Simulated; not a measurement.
Na across functionals

```
CELL_PARAMETERS angstrom
3.76700 0.00000 0.00000
-1.88350 3.26232 0.00000
0.00000 0.00000 6.15400
ATOMIC_POSITIONS crystal
Na 0.33333 0.66667 0.25000
Na 0.66667 0.33333 0.75000
```

Atom numbers follow the list: Na1, Na2.

The cell is a measured one (Crystallography Open Database entry 9011000); the temperature and pressure of the measurement aren't taken into account, and nothing was relaxed.

One fixed cell is solved with several functionals by LAPW (all electrons), scalar-relativistically. A positive pressure means that the functional wants a larger cell.

Sampling and basis: a Γ-centred 13×13×7 k mesh, Fermi–Dirac smearing of 0.05 eV, basis error target 0.25 meV/atom, no spin polarisation.

```csv
setting,P (GPa),"lowest level at Γ above −25 eV, from the valence-band top or, without a gap, the Fermi level (eV)"
PBE,-0.14,-24.94
LDA,?,-25.00
PBEsol,-0.28,-24.86
r²SCAN,?,-3.45
```

(1) Fill in "P (GPa)" for the row "LDA".

(2) Fill in "P (GPa)" for the row "r²SCAN".

Answers

(1) -0.90.

(2) -0.02.

Time and hardware: 4 timed runs behind this (inputs of 2 atoms) took 5.3 to 9 s of wall time each, on one thread (processor not recorded). The program was a development build.
